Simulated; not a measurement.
NaF: the gap under pressure

NaF, Fm-3m, a = 4.700 Å. The program: PBE, PAW, 420 eV, Γ-centred 8×8×8 mesh on 2 atoms, Gaussian smearing 0.02 eV; no spin polarisation. Cell and atoms are relaxed at each pressure, and no other structure is tried, so the rows at high pressure may lie past a change of phase. The gap is sought over the whole zone. The pressures are the targets, met within 0.06 GPa.

```
P (GPa) gap y (eV)
   -1.0           ?
    0.0       6.091
    1.0       6.192
    4.0       6.493
   12.0       7.115
   25.0       7.877
   50.0       8.962
   90.0      10.239
```

Q: Fit y = E0 + αP + βP² to the other rows and predict the missing gap.

A: Least squares on the rows shown. y = 6.1663 + 0.074157 P − 0.00032423 P². So α = 74.2 meV/GPa, but the rows at 0 and 1 GPa alone give 101 meV/GPa, so the parabola doesn't give the slope at zero pressure. With a term in P³ added, the coefficient of P becomes 0.09298, 25 % more, which shows how far this figure hangs on the form. At P = -1.0 the fit asked for gives 6.092 eV. The run gave 5.969 eV, so the fit is 0.123 eV too high, within twice the rms miss on the fitted rows (0.071 eV): the form describes this series only roughly.

The mesh isn't the same in all rows (8×8×8, 10×10×10). Semilocal functionals give gaps under the measured ones; changes of the gap mostly carry over better.

Run times: 16 of the runs behind this (inputs of 2 atoms) needed 0.55 to 10 s of wall time each (median 2.6 s), on 1 to 4 threads of Arm Neoverse V2 (where recorded). For example: PBE cell relaxation, 0.55 s on 4 threads. Some hosts were shared with other jobs. The program was a development build.
